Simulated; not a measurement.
# Li3Ga2 (R-3m) in the unnamed code: convergence with wavefunction cutoff

Aim: find how far wavefunction cutoff must go before the results for Li3Ga2 settle, at r2SCAN. This setting moves, with any that are tied to it; all else stays.

All numbers are computed with the unnamed code; they aren't measurements. Logs are shortened: lines on timing, memory, paths and dates and some standing lists are left out, and cuts for length are marked.

### 1 Starting point

Symmetry: R-3m, No. 166, trigonal system. Conventional cell: a = 4.367 Å, b = 4.367 Å, c = 13.896 Å, α = 90.00°, β = 90.00°, γ = 120.00°. Ga (site symmetry 3m) has 5 Li at 2.67 to 2.87 Å and 3 Ga at 2.67 Å as nearest neighbours. Around Li (site symmetry -3m) lie 6 Li at 2.71 Å and 2 Ga at 2.76 Å. Li (site symmetry 3m) has 4 Li at 2.64 to 2.71 Å and 4 Ga at 2.67 to 2.87 Å as nearest neighbours.

### 2 With wavefunction cutoff 400 eV

The input, input.yaml:

```yaml
crystal:
  lattice:
    - [2.1835, 1.2606443128, 4.632]
    - [-2.1835, 1.2606443128, 4.632]
    - [0.0, -2.5212886256, 4.632]
  atoms:
    - { symbol: Ga, position: [0.1987, 0.1987, 0.1987] }
    - { symbol: Ga, position: [0.8013, 0.8013, 0.8013] }
    - { symbol: Li, position: [0.0, 0.0, 0.0] }
    - { symbol: Li, position: [0.595, 0.595, 0.595] }
    - { symbol: Li, position: [0.405, 0.405, 0.405] }
hamiltonian:
  xc: r2scan
  pseudopotentials: { kind: paw, source: jth }
kpoints:
  mp_grid: { grid: [6, 6, 6] }
scf:
  occupations: { method: methfessel_paxton, width: 0.05 }
output:
  forces: true
  stress: true
  eigenvalues: true
basis:
  ecutwfc: "400 eV"
```

Potentials or basis: JTH PAW.

Run with:

```sh
$ dft run input.yaml --threads 2 --pin off --max-ram 5632MiB --backend cpu --events-out ev --progress --plain --runs-dir out
```

The log of the run:

```text
Warning: basis.ecutwfc = 400 eV is below the records' recommended 3600 eV, and the density's cutoff is lower with it unless basis.ecutrho_ratio is high enough to keep the records' density cutoff: compare with a run at a higher cutoff
Warning: the checks of this Ga dataset prove no rule for summing its radial tables, as where they were carried onto another mesh than they were made on, and Gregory's rule is taken, under which a leading mesh point left out moves its sums only by what lay on the interval it spanned. That does not make them correct, and they differ from Quantum ESPRESSO's on this file; a re-export a fraction of a mesh step off can move them. hamiltonian.pseudopotentials.radial_quadrature: simpson_from_first_knot sums it by `pw.x`'s rule; on a PAW file no value gives `pw.x`'s numbers. What more to know: hamiltonian.pseudopotentials.radial_quadrature, in the input reference
Warning: the checks of this Li dataset prove no rule for summing its radial tables, as where they were carried onto another mesh than they were made on, and Gregory's rule is taken, under which a leading mesh point left out moves its sums only by what lay on the interval it spanned. That does not make them correct, and they differ from Quantum ESPRESSO's on this file; a re-export a fraction of a mesh step off can move them. hamiltonian.pseudopotentials.radial_quadrature: simpson_from_first_knot sums it by `pw.x`'s rule; on a PAW file no value gives `pw.x`'s numbers. What more to know: hamiltonian.pseudopotentials.radial_quadrature, in the input reference
Warning: RAYON_NUM_THREADS=2 ignored (pool sized by the plan → 2); use --threads N
Engine: dft, x86_64-unknown-linux-gnu
Pseudopotentials: kind: paw
Pseudopotential: Ga, paw, valence charge 13, recommended cutoff 3600 eV (normal), Ga.paw
Pseudopotential: Li, paw, valence charge 3, recommended cutoff 1170 eV (normal), Li.paw
Functional definition: r2SCAN
  parameter k0 = 0.174
  parameter k1 = 0.065
  parameter a1 = 4.9479
  exchange = r2scan_x(k0 = k0, k1 = k1, a1 = a1)
  correlation = r2scan_c
Crystal: 5 atoms, lattice volume = 76.501 Å³
Basis set: ecut = 400 eV, 1401 PW (Γ), exchange–correlation on 144×144×144 points (64 copies of the dense FFT grid, shifted against one another)
Bands: 23, of which v1, the nominal top of the filled ones, is band 18 counted from 1 (17 counted from 0)
Symmetry: 12 space group operations
Space group: R-3m (ITA 166), of the structure as read, at distance tolerance 4.2e-5 Å
k-points: 32 of 216
Non-local potential: Ga, projectors of the file, l = 0: 2, l = 1: 2, l = 2: 2
Non-local potential: Li, projectors of the file, l = 0: 3, l = 1: 2
PAW form: soft (Blöchl's): semilocal exchange-correlation on the pseudo side does not see the compensation charge
PAW frozen core: Ga, regenerated for the run's functional (the file was generated under x = pbe(κ = 0.804, μ = 0.2195149727645171), c = pbe(β = 0.06672455060314922))
PAW one-centre angular grid: Ga, 590 points (default); XC on 160 Gauss nodes
PAW one-centre angular grid: Li, 302 points (default); XC on 160 Gauss nodes
Initial density: superposition of atomic densities (chi_scale 0.1, normalization cell, long waves kept (reshape's long-wave potential 0.01 eV rms))
Initial wavefunctions: pseudopotential atomic-orbital guess
Functional: x = r2scan, c = r2scan; τ floored in thin density (d = 2e-4 eV/Å³)
iter 1 solved again at ethr=2.84e-3 eV; its pass at ethr=3.10e-3 eV (dr2=9.94e-1 eV) is discarded
SCF iter   1: F=—  HF=-8193.887416 eV  |F-HF|=—  |Δ(HF+E_count)|=         —  Δρ=2.82e-2  dr2=9.92e-1  dr2_τ=1.24e-2  ethr=2.84e-3  ⟨swp⟩=1.0  Hψ=4657  notcnv=0
preconditioner: auto → none  [insulator: Δε(μ)=0.181 eV  Ē_g=14.398 eV  σ=0.050 eV  W_gap=0.66  n_scr=14 (ndim 8)  ℏωp=22.9 eV  f_vac=0.000  D(μ)=0.86/eV (n_scr^D=2)  ε∞_Penn≈3.5]
SCF iter   2: F=—  HF=-8194.035378 eV  |F-HF|=—  |Δ(HF+E_count)|=   1.48e-1  S|Δr|=    0.00e0  Δρ=1.26e-2  dr2=7.93e-2  dr2_τ=2.30e-3  ethr=2.84e-3  ⟨swp⟩=2.6  Hψ=1396  notcnv=0
SCF iter   3: F=—  HF=-8194.145755 eV  |F-HF|=—  |Δ(HF+E_count)|=   1.10e-1  S|Δr|=    0.00e0  Δρ=7.46e-3  dr2=6.50e-2  dr2_τ=1.35e-3  ethr=2.27e-4  ⟨swp⟩=2.4  Hψ=1706  notcnv=0  defer=41
SCF iter   4: F=—  HF=-8194.145855 eV  |F-HF|=—  |Δ(HF+E_count)|=   1.00e-4  S|Δr|=    0.00e0  Δρ=1.79e-3  dr2=2.42e-3  dr2_τ=2.52e-4  ethr=1.86e-4  ⟨swp⟩=2.1  Hψ=1297  notcnv=0  defer=9
automatic band count: iteration 4 solves 22 bands in place of 23: the levels show a gap, and the empty bands left out lie too high to hold charge; the band table lists the bands solved (type scf.n_extra_bands for more)
SCF iter   5: F=—  HF=-8194.146882 eV  |F-HF|=—  |Δ(HF+E_count)|=   1.03e-3  S|Δr|=    0.00e0  Δρ=5.89e-4  dr2=4.00e-4  dr2_τ=6.38e-6  ethr=6.93e-6  ⟨swp⟩=2.9  Hψ=1222  notcnv=0  defer=9
SCF iter   6: F=—  HF=-8194.146748 eV  |F-HF|=—  |Δ(HF+E_count)|=   1.34e-4  S|Δr|=    0.00e0  Δρ=1.45e-4  dr2=3.25e-5  dr2_τ=1.53e-7  ethr=1.14e-6  ⟨swp⟩=2.0  Hψ=1151  notcnv=0  defer=9
SCF iter   7: F=—  HF=-8194.146741 eV  |F-HF|=—  |Δ(HF+E_count)|=   6.61e-6  S|Δr|=    0.00e0  Δρ=2.97e-5  dr2=5.31e-7  dr2_τ=4.42e-8  ethr=9.30e-8  ⟨swp⟩=2.0  Hψ=839  notcnv=0  defer=9
SCF iter   8: F=-8194.146742 eV  HF=-8194.146742 eV  |F-HF|=4.09e-8  |Δ(HF+E_count)|=   1.06e-6  S|Δr|=    0.00e0  Δρ=5.14e-6  dr2=7.28e-8  dr2_τ=3.06e-10  ethr=2.86e-10  ⟨swp⟩=7.0  Hψ=3217  notcnv=0
SCF 1 converged in 8 iterations: F = -8194.146742 eV  dr2 = 7.28e-8
SCF converged after 8 iterations
Stability not checked: this state was not tested for a lower state beside it, because cold or Methfessel-Paxton smearing, or corrected tetrahedra, fill the levels in a way that the test cannot read (fill_not_monotonic; see scf.lower_state_search)
Free energy (F): -8194.146742 eV
Harris-Foulkes:  -8194.146742 eV  (|F-HF|=4.09e-8)
Internal energy: -8194.146620 eV  (E = F + TS)
E sigma→0 (E₀):  -8194.146712 eV
Entropy (-TS):   -0.000122 eV (-0.024 meV/atom)
Fermi energy:    6.592988 eV
--- Per-component energies (eV) ---
  E_band       = -393.108107
  E_kinetic    = 392.351654
  E_local      = -3949.541385  (includes V_loc(G=0)·N_el)
  E_nonlocal   = -67.546409
  E_hartree    = 1601.870105
  E_xc         = -131.623489
  E_vxc        = -188.098821  (∫ρ·V_xc dr)
  E_paw        = -3553.426051  (= ΣΔE_a)
  E_vpaw       = 203.462918  (= ΣTr[D̂ρ^β])
  E_aug_tail   = 0.001759  (compensation charges beyond the density's cutoff)
  E_vtau       = 12.529433  (kinetic-family band-sum trace: ∫τ·v_τ [+ j·A + Jᵃ·Aᵃ] dr)
  E_ewald      = -2484.948526
  E_core_change = -1.284278  (= ΣΔE_core)
  E_smearing   = -0.000122  (= −TS)
  E_closure    = 0.000000  (closes the sum)
  Σ components = -8194.146742   (vs F -8194.146742, Δ=0.00e0)
--- Forces (eV/Å), atoms counted from 1 ---
  atom   1  Ga     0.00000000     0.00000000     0.03514611
  atom   2  Ga    -0.00000000    -0.00000000    -0.03514611
  atom   3  Li     0.00000000     0.00000000    -0.00000000
  atom   4  Li     0.00000000    -0.00000000     0.04487561
  atom   5  Li    -0.00000000     0.00000000    -0.04487561
  max |Σ_I F_I| component: 9.25e-18 eV/Å
--- Stress (GPa, compression-positive) ---
       -1.542050      -0.000000      -0.000000
       -0.000000      -1.542050       0.000000
       -0.000000       0.000000      -0.468368
  P = ⅓ Tr σ = -1.1842 GPa (-11.842 kbar)
--- Band table (eV; the first three rows and the last of 32) ---
  k-point 0: bands = ["-41.4900", "-41.2429", "-41.2246", "-8.6270", "-8.6270", "-8.5666", "-8.5666", "-8.4861", "-8.4664", "-8.3405", "-8.3405", "-8.3355", "-8.3355", "-2.9423", "4.2684", "5.7694", "7.1230", "7.1230", "7.9839", "9.2050", "9.2050", "11.4770"]
  k-point 1: bands = ["-41.4895", "-41.2429", "-41.2250", "-8.6361", "-8.6334", "-8.5553", "-8.5419", "-8.4952", "-8.4566", "-8.3708", "-8.3636", "-8.3165", "-8.3134", "-2.6675", "3.7545", "5.1317", "6.2409", "6.4041", "8.4273", "9.7539", "9.8795", "10.6567"]
  k-point 2: bands = ["-41.4883", "-41.2429", "-41.2258", "-8.6412", "-8.6280", "-8.5547", "-8.5284", "-8.5064", "-8.4176", "-8.3985", "-8.3688", "-8.3209", "-8.3014", "-1.8629", "1.7843", "4.5845", "5.6380", "7.1990", "8.0422", "8.6767", "8.7502", "11.5952"]
  k-point 31: bands = ["-41.4899", "-41.2391", "-41.2286", "-8.6241", "-8.6241", "-8.5640", "-8.5640", "-8.4820", "-8.4665", "-8.3400", "-8.3400", "-8.3400", "-8.3400", "-2.5734", "1.5583", "7.0084", "7.0084", "8.1574", "8.3004", "8.3004", "10.8625", "12.5766"]
```

It took 3.5 s on 2 threads of Intel Xeon Platinum 8259CL at 2.50GHz (Skylake/Cascade Lake), shared host; peak memory 0.58 GiB.

Results:

```
Free energy            : -8194.1467 eV
Pressure               : -1.2 GPa
Largest force          : 0.045 eV/Å
Band gap on the k mesh : none (metal or under the smearing width)
```

### 3 With wavefunction cutoff 500 eV

Changes to input.yaml since step 2:

```diff
@@ -23,2 +23,2 @@
 basis:
-  ecutwfc: "400 eV"
+  ecutwfc: "500 eV"
```

Potentials or basis: JTH PAW.

Run with:

```sh
$ dft run input.yaml --threads 2 --pin off --max-ram 5632MiB --backend cpu --events-out ev --progress --plain --runs-dir out
```

It took 4.8 s on 2 threads of Intel Xeon Platinum 8259CL at 2.50GHz (Skylake/Cascade Lake), shared host; peak memory 0.68 GiB.

Results:

- Free energy: -8194.1911 eV
- Pressure: -1.2 GPa
- Largest force: 0.045 eV/Å
- Band gap on the k mesh: none (metal or under the smearing width)

### 4 With wavefunction cutoff 600 eV

Changes to input.yaml since step 3:

```diff
@@ -23,2 +23,2 @@
 basis:
-  ecutwfc: "500 eV"
+  ecutwfc: "600 eV"
```

Run with:

```sh
$ dft run input.yaml --threads 2 --pin off --max-ram 5632MiB --backend cpu --events-out ev --progress --plain --runs-dir out
```

It took 5.4 s on 2 threads of Intel Xeon Platinum 8259CL at 2.50GHz (Skylake/Cascade Lake), shared host; peak memory 0.83 GiB.

What came out:

| Property | Result |
| --- | --- |
| Free energy | -8194.2449 eV |
| Pressure | -1.1 GPa |
| Largest force | 0.045 eV/Å |
| Band gap on the k mesh | none (metal or under the smearing width) |

### 5 With wavefunction cutoff 700 eV

Changes to input.yaml since step 4:

```diff
@@ -23,2 +23,2 @@
 basis:
-  ecutwfc: "600 eV"
+  ecutwfc: "700 eV"
```

Run with:

```sh
$ dft run input.yaml --threads 2 --pin off --max-ram 5632MiB --backend cpu --events-out ev --progress --plain --runs-dir out
```

Run time: 6.5 s. Hardware: 2 threads of Intel Xeon Platinum 8259CL at 2.50GHz (Skylake/Cascade Lake), shared host; peak memory 0.95 GiB.

Results:

- Free energy: -8194.2811 eV
- Pressure: -1.1 GPa
- Largest force: 0.045 eV/Å
- Band gap on the k mesh: none (metal or under the smearing width)

### 6 With wavefunction cutoff 850 eV

Changes to input.yaml since step 5:

```diff
@@ -23,2 +23,2 @@
 basis:
-  ecutwfc: "700 eV"
+  ecutwfc: "850 eV"
```

Potentials or basis: JTH PAW.

Run with:

```sh
$ dft run input.yaml --threads 2 --pin off --max-ram 5632MiB --backend cpu --events-out ev --progress --plain --runs-dir out
```

Wall time 10 s (2 threads of Intel Xeon Platinum 8259CL at 2.50GHz (Skylake/Cascade Lake), shared host); peak memory 1.2 GiB.

The run converged. Its results:

| Item | Value |
| --- | --- |
| Free energy | -8194.2940 eV |
| Pressure | -1.1 GPa |
| Largest force | 0.045 eV/Å |
| Band gap on the k mesh | none (metal or under the smearing width) |

### 7 With wavefunction cutoff 1000 eV

Changes to input.yaml since step 6:

```diff
@@ -23,2 +23,2 @@
 basis:
-  ecutwfc: "850 eV"
+  ecutwfc: "1000 eV"
```

Run with:

```sh
$ dft run input.yaml --threads 2 --pin off --max-ram 5632MiB --backend cpu --events-out ev --progress --plain --runs-dir out
```

Wall time 12 s (2 threads of Intel Xeon Platinum 8259CL at 2.50GHz (Skylake/Cascade Lake), shared host); peak memory 1.5 GiB.

It converged, with:

```
Free energy            : -8194.2988 eV
Pressure               : -1.1 GPa
Largest force          : 0.045 eV/Å
Band gap on the k mesh : none (metal or under the smearing width)
```

### 8 With wavefunction cutoff 1200 eV

Changes to input.yaml since step 7:

```diff
@@ -23,2 +23,2 @@
 basis:
-  ecutwfc: "1000 eV"
+  ecutwfc: "1200 eV"
```

Run with:

```sh
$ dft run input.yaml --threads 2 --pin off --max-ram 5632MiB --backend cpu --events-out ev --progress --plain --runs-dir out
```

It took 15 s on 2 threads of Intel Xeon Platinum 8259CL at 2.50GHz (Skylake/Cascade Lake), shared host; peak memory 1.5 GiB.

The run converged. Its results:

| Item | Value |
| --- | --- |
| Free energy | -8194.3072 eV |
| Pressure | -1.2 GPa |
| Largest force | 0.045 eV/Å |
| Band gap on the k mesh | none (metal or under the smearing width) |

### 9 With wavefunction cutoff 1400 eV

Changes to input.yaml since step 8:

```diff
@@ -23,2 +23,2 @@
 basis:
-  ecutwfc: "1200 eV"
+  ecutwfc: "1400 eV"
```

Potentials or basis: JTH PAW.

Run with:

```sh
$ dft run input.yaml --threads 2 --pin off --max-ram 5632MiB --backend cpu --events-out ev --progress --plain --runs-dir out
```

It took 20 s on 2 threads of Intel Xeon Platinum 8259CL at 2.50GHz (Skylake/Cascade Lake), shared host; peak memory 2.3 GiB.

The run converged. Its results:

```
Free energy            : -8194.3154 eV
Pressure               : -1.2 GPa
Largest force          : 0.045 eV/Å
Band gap on the k mesh : none (metal or under the smearing width)
```

### 10 With wavefunction cutoff 1700 eV

Changes to input.yaml since step 9:

```diff
@@ -23,2 +23,2 @@
 basis:
-  ecutwfc: "1400 eV"
+  ecutwfc: "1700 eV"
```

Run with:

```sh
$ dft run input.yaml --threads 2 --pin off --max-ram 5632MiB --backend cpu --events-out ev --progress --plain --runs-dir out
```

It took 26 s on 2 threads of Intel Xeon Platinum 8259CL at 2.50GHz (Skylake/Cascade Lake), shared host; peak memory 2.4 GiB.

Results (log left out):

| Property | Result |
| --- | --- |
| Free energy | -8194.3232 eV |
| Pressure | -1.2 GPa |
| Largest force | 0.045 eV/Å |
| Band gap on the k mesh | none (metal or under the smearing width) |

### 11 Result

| wavefunction cutoff | energy less the tightest run, at zero smearing (meV/atom) | pressure (GPa) | SCF cycles | CPU time (s) | peak memory (GiB) |
| --- | --- | --- | --- | --- | --- |
| 400 eV | 35.30 | -1.18 | 8 | 6.6 | 0.58 |
| 500 eV | 26.42 | -1.16 | 8 | 9.2 | 0.68 |
| 600 eV | 15.66 | -1.14 | 8 | 10 | 0.83 |
| 700 eV | 8.43 | -1.14 | 8 | 12 | 0.95 |
| 850 eV | 5.85 | -1.14 | 8 | 20 | 1.2 |
| 1000 eV | 4.89 | -1.15 | 8 | 23 | 1.5 |
| 1200 eV | 3.21 | -1.15 | 8 | 30 | 1.5 |
| 1400 eV | 1.56 | -1.16 | 8 | 39 | 2.3 |
| 1700 eV | 0.00 | -1.16 | 8 | 52 | 2.4 |

Against the tightest run, the pressure stays within 0.1 GPa from 400 eV on. Not settled before the last step: the energy (to 1 meV/atom). The tightest run that finished is the yardstick and may itself not be fully converged.

Caveats: the cutoff lies under the one recommended for these potentials.
